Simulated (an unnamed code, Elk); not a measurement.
# Core levels against volume in AlN

```xyz
2
Lattice="0.0000 1.9780 1.9780 1.9780 0.0000 1.9780 1.9780 1.9780 0.0000" Properties=species:S:1:pos:R:3 pbc="T T T"
Al    0.0000    0.0000    0.0000
N     1.9780    1.9780    1.9780
```

Atoms are numbered in the order listed.

The geometry is COD entry 1523095, unchecked; take it as a test cell.

All numbers below come from DFT, PBE, all-electron APW+lo, Dirac cores, scalar-relativistic bands in Elk 11.2.3 with local patches.

The runs use a Γ-centred 10×10×10 k mesh, Fermi–Dirac smearing of 0.0272 eV, R·Kmax = 8 on the mean sphere radius, lmax = 10, no spin polarisation; local orbitals for empty d or f shells were added to the species files; the unnamed code's LAPW agrees with Elk's plain run of this crystal within 0.15 eV in the gap (where the two part, Elk's levels and gaps are left out).

The cell is scaled evenly. Fractional coordinates are held (clamped ions).

Sphere radii are held at Al 1.88, N 1.54 bohr; cores are solved by the Dirac equation on point nuclei.

Only quantities that a quadratic follows smoothly over the whole series are listed; rougher ones are left out.

```tsv
ln(V/Vcell)	Al 2s below the valence top (eV)	N 1s below the valence top (eV)
-0.0619	101.563	374.120
-0.0408	101.622	374.176
-0.0101	101.714	374.259
0.0000	101.744	374.286
0.0100	101.775	374.312
0.0198	101.806	374.339
0.0392	101.867	374.390
0.0583	101.928	374.440
```

Question: Fit the series: how does the valence top move against each core level?

Answer: Least-squares fits y = p0 + p1 x + p2 x² to the rows give Al 2s below the valence top (eV): p1 = 3.05, p2 = 1.8; N 1s below the valence top (eV): p1 = 2.67, p2 = -0.31. Were the core levels fixed on an absolute scale, p1 would be the deformation potential of the valence top; they shift too, and differently on each atom.

Question: One run, at ln(V/Vcell) = -0.0202, is withheld. Predict its row.

Answer: The fits give 101.683, 374.232; the run gave 101.683, 374.232.

Wall-clock times with 2 atoms in the input: unnamed code, 7.7 s, on one thread of Arm Neoverse N1 or Arm Neoverse V2 (where recorded). The times give a sense of scale. Some hosts were shared with other jobs. The unnamed code was a development build.
